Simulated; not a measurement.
## Straining SrSiNi

These are results of an electronic-structure code, DFT PBE, scalar-relativistic, plane waves, PAW, not measurements. Settings: 420 eV cutoff, 12×12×10 k-mesh, Gaussian smearing of 0.10 eV, no spin polarisation.

The relaxed crystal:

```xyz
3
Lattice="3.9989 0.0000 0.0000 -1.9995 3.4632 0.0000 0.0000 0.0000 4.7224" Properties=species:S:1:pos:R:3 pbc="T T T"
Sr    0.0000    0.0000    0.0000
Si    0.0000    2.3088    2.3612
Ni    1.9995    1.1544    2.3612
```

Deformation: biaxial strain in the a-b plane, with the length and tilt of c and the atoms relaxed, all within the symmetry that the strain leaves. Energies are extrapolated to zero smearing.

Question: Give the structure at +1.0 %.

Answer:
```xyz
3
Lattice="4.0389 0.0000 0.0000 -2.0194 3.4978 0.0000 0.0000 0.0000 4.6803" Properties=species:S:1:pos:R:3 pbc="T T T"
Sr    0.0000    0.0000    0.0000
Si    0.0000    2.3319    2.3401
Ni    2.0194    1.1659    2.3401
```
Space group P-6m2 (187), 1.8 meV/atom over the relaxed crystal.

Wall time of the runs with 3 atoms in the input, where recorded: PBE single point, 31 s; PBE cell relaxation (6 runs), 82 s to 1.9 min each. They ran on one thread (processor not recorded). This isn't a like-for-like benchmark. The program was a development build.
